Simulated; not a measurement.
**InSb: equation of state**

One table from this session's results is given with a row withheld; the runs are named, their logs left out.

The COD entry's cell or inner coordinates are ideal or old and differ from later refinements, so a difference from it is no clean test against experiment.

Program: an electronic-structure code. Level of theory: DFT PBE, scalar-relativistic. These are calculated values, not measurements.

## The structure to begin with

It takes space group Pmm2 (No. 25, orthorhombic). The conventional cell has a = 2.919 Å, b = 5.618 Å, c = 3.066 Å, α = 90.00°, β = 90.00°, γ = 90.00°. Around In (site symmetry mm2) lie 2 Sb at 2.91 Å and 4 In at 2.92 to 3.07 Å. Sb (site symmetry mm2) is surrounded by 2 In at 2.91 Å and 4 Sb at 2.92 to 3.07 Å.

Structure file:

```
In Sb
1.0
     2.91900    0.00000    0.00000
     0.00000    5.61800    0.00000
     0.00000    0.00000    3.06600
In Sb
1 1
Direct
  0.00000 0.00000 0.00000
  0.00000 0.50000 0.75000
```

The geometry is a database entry used as it stands. It may stem from high pressure or temperature, or be incomplete, so it serves as a test cell.

Atoms are numbered in the order of the input: In1, Sb2.

Set-up of the first run:

Input file input.yaml:

```yaml
crystal:
  lattice:
    - [2.879549218, 0.0, 0.0]
    - [0.0, 5.5420717734, 0.0]
    - [0.0, 0.0, 3.024562488]
  atoms:
    - { symbol: In, position: [0.0, 0.0, 0.0] }
    - { symbol: Sb, position: [0.0, 0.5, 0.75] }
kpoints:
  mp_grid: { grid: [12, 7, 12] }
scf:
  occupations: { method: fermi_dirac, width: 0.05 }
hamiltonian:
  xc: pbe
  pseudopotentials: { kind: all_electron, lapw: { basis_error: 0.001 } }
output:
  forces: true
  stress: true
  eigenvalues: true
```

Steps of the session up to this table: Volume × 0.96, LAPW; Volume × 0.96, PAW; Volume × 0.96, crystal datasets; Volume × 0.98, LAPW; Volume × 0.98, PAW; Volume × 1.02, LAPW; Volume × 1.02, PAW; Volume × 1.04, LAPW; Volume × 1.04, PAW; Volume × 1.04, crystal datasets.

One table of the session follows, with a row left open; its other results are not shown here.

It belongs to the step «Fits». 

| method | volume (Å³/atom) | pressure (GPa) | largest force (eV/Å) |
| --- | --- | --- | --- |
| LAPW | 24.134 | 13.77 | 0.265 |
| LAPW | 24.637 | ? | ? |
| LAPW | 25.140 | 9.86 | 0.216 |
| LAPW | 25.642 | 8.20 | 0.194 |
| LAPW | 26.145 | 6.69 | 0.175 |
| PAW | 24.134 | 13.76 | 0.265 |
| PAW | 24.637 | 11.70 | 0.239 |
| PAW | 25.140 | 9.85 | 0.216 |
| PAW | 25.642 | 8.18 | 0.194 |
| PAW | 26.145 | 6.68 | 0.175 |
| crystal datasets | 24.134 | 13.77 | 0.265 |
| crystal datasets | 25.140 | 9.86 | 0.216 |
| crystal datasets | 26.145 | 6.69 | 0.175 |

Estimate the missing values for LAPW, 24.637.

The run gave: pressure (GPa): 11.71; largest force (eV/Å): 0.239. In the column «pressure (GPa)» it lies between PAW, 24.637 (11.70) and PAW, 24.134 (13.76).

Limits of these values: Warnings in the runs' records: gradients without spin orbit, crystal datasets made.

Run times: 13 timed runs behind this (inputs of 2 atoms) took 17 s to 1.8 min of wall time each (median 37 s), on one thread (processor not recorded). The program was a development build.
